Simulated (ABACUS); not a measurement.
TlCl:

```
Tl Cl
1.0
     0.00000    3.21955    3.21955
     3.21955    0.00000    3.21955
     3.21955    3.21955    0.00000
Tl Cl
1 1
Direct
  0.00000 0.00000 0.00000
  0.50000 0.50000 0.50000
```

The cell comes from a database or a generator and needn't be the stable form of this composition.

Base run:

```yaml
Program: ABACUS 3.10.1
Functional: PBE
Potentials_or_basis: PseudoDojo NC SR 0.4.1 PBE standard
Cutoff: 1361 eV
Density_cutoff: 5442 eV
Basis: DZP LCAO (the cutoffs set its grid)
k_mesh: 7 × 7 × 7
Occupations: fermi-dirac, width 0.05 eV
Spin: no spin polarisation
```

Its results: band gap on the k mesh 2.80 eV, direct; pressure 1.3 GPa.

Q: The run is repeated on the same cell with these changes: basis from DZP LCAO (the cutoffs set its grid) to TZDP LCAO (the cutoffs set its grid); orbital files from Tl Tl_confined-atom_8au_2s2p2d.orb, Cl Cl_confined-atom_7au_2s2p1d.orb to Tl Tl_confined-atom_8au_3s3p3d1f.orb, Cl Cl_confined-atom_7au_3s3p2d1f.orb. What comes out?

A: Band gap on the k mesh 2.75 eV, direct; pressure 0.9 GPa.

Caveats: the atomic orbitals were generated for these runs and aren't a published set; spin-orbit coupling is left out, which as a rule narrows the gap of such compounds by several tenths of an eV; an odd mesh through Γ misses points on the zone boundary, where band edges often lie; the basis of atomic orbitals isn't converged, which shifts pressures, moduli and gaps.

Timing: of two timed runs behind this (PBE single point; inputs of 2 atoms), the shorter needed 4 s of wall time and the longer 8.1 s, on 4 MPI ranks of AMD EPYC 7B13 (Zen 3). Launch command: `OMP_NUM_THREADS=1 mpirun -np 4 abacus > log`. The hosts were shared, so the times are rough.
